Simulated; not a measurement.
# TiIn15O24: frames of a relaxation, Ti_In, charge +0, atoms relaxed at the host's cell

Computed with a plane-wave PAW code (scalar-relativistic, PAW set soft_2): PBEsol, collinear spin, 420 eV cutoff, k-mesh 2×2×2 shifted by half a step.

Positions in Å and forces in eV/Å; free energies count from the last frame.

```
40
Lattice="-5.512 -3.183 4.846 5.512 -3.183 4.846 0.000 6.365 4.846" Properties=species:S:1:pos:R:3:forces:R:3 pbc="T T T" step=1 dE=1.266eV
Ti    0.000    0.000    9.341    0.000    0.000    0.425
In    0.000    3.183    4.495    0.017   -0.028    0.003
In    2.756   -1.591    4.495   -0.032   -0.001    0.003
In   -2.756   -1.591    4.495    0.016    0.028    0.003
In    0.000    0.000   12.465    0.000    0.000    0.094
In    0.000    3.183    7.619    0.103    0.174   -0.074
In    2.756   -1.591    7.619    0.099   -0.176   -0.074
In   -2.756   -1.591    7.619   -0.202    0.003   -0.074
In    0.000    0.000    5.196    0.000    0.000   -0.047
In    0.000   -3.183   10.042    0.048   -0.169    0.076
In   -2.756    1.591   10.042   -0.170    0.043    0.076
In    2.756    1.591   10.042    0.122    0.126    0.076
In    0.000    0.000    2.072    0.000    0.000   -0.006
In    0.000   -3.183    6.918    0.021   -0.004   -0.068
In   -2.756    1.591    6.918   -0.014   -0.016   -0.068
In    2.756    1.591    6.918   -0.007    0.020   -0.068
O    -1.941   -0.179    6.057   -0.027    0.027    0.059
O     3.572   -0.179    6.057    0.000    0.068    0.011
O     0.815    4.595    6.057    0.017   -0.032   -0.018
O     0.815    1.412   10.903   -0.431   -0.787   -0.812
O     0.815    1.770    6.057    0.037    0.009    0.059
O     0.815   -1.412   10.903   -0.466    0.767   -0.812
O    -1.941   -3.004    6.057    0.059   -0.034    0.011
O     3.572   -3.004    6.057   -0.036    0.002   -0.018
O     1.125   -1.591    6.057   -0.010   -0.037    0.059
O    -4.387   -1.591    6.057    0.019    0.031   -0.018
O    -1.631    0.000   10.903    0.897    0.020   -0.812
O    -1.631    3.183    6.057   -0.059   -0.034    0.011
O     1.941    0.179    8.480   -1.861   -0.170    0.750
O    -3.572    0.179    8.480    0.064    0.066   -0.020
O    -0.815   -4.595    8.480    0.040    0.024   -0.067
O    -0.815   -1.412    3.634   -0.009   -0.045    0.005
O    -1.125    1.591    8.480    1.078   -1.527    0.750
O     4.387    1.591    8.480   -0.041    0.022   -0.067
O     1.631    0.000    3.634    0.043    0.014    0.005
O     1.631   -3.183    8.480   -0.089    0.023   -0.020
O    -0.815   -1.770    8.480    0.783    1.697    0.750
O    -0.815    1.412    3.634   -0.034    0.030    0.005
O     1.941    3.004    8.480    0.025   -0.088   -0.020
O    -3.572    3.004    8.480    0.001   -0.047   -0.067
```

```
40
Lattice="-5.512 -3.183 4.846 5.512 -3.183 4.846 0.000 6.365 4.846" Properties=species:S:1:pos:R:3:forces:R:3 pbc="T T T" step=2 dE=0.399eV
Ti    0.000    0.000    9.402    0.000    0.000   -0.462
In    0.000    3.183    4.495    0.070   -0.030    0.056
In    2.756   -1.592    4.495   -0.062   -0.046    0.056
In   -2.757   -1.591    4.495   -0.009    0.076    0.056
In    0.000    0.000   12.468    0.000    0.000    0.243
In   -0.004    3.154    7.627    0.128    0.227   -0.095
In    2.734   -1.574    7.627    0.133   -0.225   -0.095
In   -2.730   -1.581    7.627   -0.261   -0.002   -0.095
In    0.000    0.000    5.180    0.000    0.000    0.053
In    0.007   -3.163   10.045    0.110   -0.295    0.146
In   -2.742    1.575   10.045   -0.310    0.052    0.146
In    2.736    1.587   10.045    0.200    0.243    0.146
In    0.000    0.000    2.071    0.000    0.000   -0.089
In   -0.001   -3.177    6.920    0.127   -0.053   -0.128
In   -2.751    1.589    6.920   -0.109   -0.083   -0.128
In    2.752    1.588    6.920   -0.018    0.136   -0.128
O    -1.936   -0.175    6.055   -0.094    0.010    0.047
O     3.574   -0.173    6.057   -0.034    0.117    0.069
O     0.824    4.583    6.067    0.046   -0.020   -0.074
O     0.760    1.388   10.851   -0.202   -0.472   -0.405
O     0.816    1.764    6.055    0.056    0.076    0.047
O     0.822   -1.352   10.851   -0.308    0.411   -0.405
O    -1.937   -3.009    6.057    0.119   -0.029    0.069
O     3.557   -3.005    6.067   -0.040   -0.029   -0.074
O     1.120   -1.589    6.055    0.038   -0.086    0.047
O    -4.381   -1.578    6.067   -0.005    0.050   -0.074
O    -1.582   -0.035   10.851    0.510    0.061   -0.405
O    -1.637    3.182    6.057   -0.085   -0.088    0.069
O     1.806    0.177    8.501   -1.215   -0.178    0.642
O    -3.566    0.183    8.480    0.050    0.142   -0.073
O    -0.810   -4.587    8.481    0.034    0.150   -0.127
O    -0.815   -1.429    3.629    0.007   -0.053    0.026
O    -1.056    1.475    8.501    0.762   -0.964    0.642
O     4.377    1.592    8.481   -0.147   -0.046   -0.127
O     1.645    0.009    3.629    0.043    0.032    0.026
O     1.625   -3.180    8.480   -0.148   -0.028   -0.073
O    -0.750   -1.653    8.501    0.454    1.141    0.642
O    -0.830    1.420    3.629   -0.050    0.021    0.026
O     1.941    2.997    8.480    0.098   -0.114   -0.073
O    -3.567    2.995    8.481    0.113   -0.104   -0.127
```

```
40
Lattice="-5.512 -3.183 4.846 5.512 -3.183 4.846 0.000 6.365 4.846" Properties=species:S:1:pos:R:3:forces:R:3 pbc="T T T" step=7 dE=0.000eV
Ti    0.000    0.000    9.365    0.000    0.000   -0.018
In    0.006    3.175    4.488    0.006   -0.012    0.002
In    2.747   -1.593    4.488   -0.014    0.001    0.002
In   -2.753   -1.583    4.488    0.008    0.012    0.002
In    0.000    0.000   12.500    0.000    0.000   -0.001
In    0.005    3.152    7.620   -0.013   -0.020    0.007
In    2.727   -1.581    7.620   -0.011    0.022    0.007
In   -2.732   -1.571    7.620    0.024   -0.001    0.007
In    0.000    0.000    5.199    0.000    0.000    0.018
In    0.000   -3.176   10.054   -0.007    0.013   -0.004
In   -2.750    1.588   10.054    0.015    0.000   -0.004
In    2.750    1.588   10.054   -0.008   -0.012   -0.004
In    0.000    0.000    2.073    0.000    0.000    0.010
In    0.028   -3.224    6.877    0.004    0.019    0.005
In   -2.807    1.588    6.877    0.014   -0.013    0.005
In    2.778    1.637    6.877   -0.018   -0.005    0.005
O    -1.951   -0.167    6.051   -0.004    0.003   -0.011
O     3.553   -0.162    6.073    0.008    0.003   -0.011
O     0.814    4.586    6.050    0.000    0.004   -0.003
O     0.791    1.336   10.861   -0.007    0.006    0.004
O     0.830    1.773    6.051    0.005    0.002   -0.011
O     0.762   -1.353   10.861    0.009    0.003    0.004
O    -1.916   -2.996    6.073   -0.001   -0.009   -0.011
O     3.564   -2.998    6.050    0.003   -0.002   -0.003
O     1.120   -1.606    6.051    0.000   -0.005   -0.011
O    -4.379   -1.588    6.050   -0.004   -0.002   -0.003
O    -1.553    0.017   10.861   -0.002   -0.009    0.004
O    -1.637    3.158    6.073   -0.007    0.006   -0.011
O     1.703    0.114    8.560    0.013    0.017   -0.001
O    -3.560    0.208    8.462   -0.012    0.005    0.006
O    -0.818   -4.546    8.469    0.000   -0.012    0.001
O    -0.802   -1.438    3.636   -0.003    0.007    0.002
O    -0.950    1.418    8.560   -0.021    0.003   -0.001
O     4.346    1.564    8.469    0.010    0.006    0.001
O     1.646    0.024    3.636   -0.004   -0.006    0.002
O     1.599   -3.187    8.462    0.002   -0.013    0.006
O    -0.753   -1.532    8.560    0.008   -0.020   -0.001
O    -0.844    1.414    3.636    0.007   -0.001    0.002
O     1.960    2.979    8.462    0.010    0.009    0.006
O    -3.527    2.981    8.469   -0.010    0.006    0.001
```

Caveats: a carrier lies in a band of the host or at its edge, so the energy may hold band filling; a moment set at the start was lost; the odd electron ends without a moment, so a state with one unpaired electron may lie lower.

Cost: 5 timed runs behind this took 2.6 s to 3.2 min of wall time each (median 12 s), on 8 threads of Arm Neoverse V1. Among them: PBEsol single point (40 atoms), 2.6 s; PBEsol cell relaxation (10 atoms), 12 s; PBEsol phonon run, 2.8 min; PBEsol relaxation (40 atoms), 3.2 min. Launch command: `dft run input.yaml --threads 8 --pin off --max-ram 16384MiB --backend cpu --events-out ev --progress --plain --runs-dir out`. This isn't a like-for-like benchmark. The machines were shared, and the program was a development build.
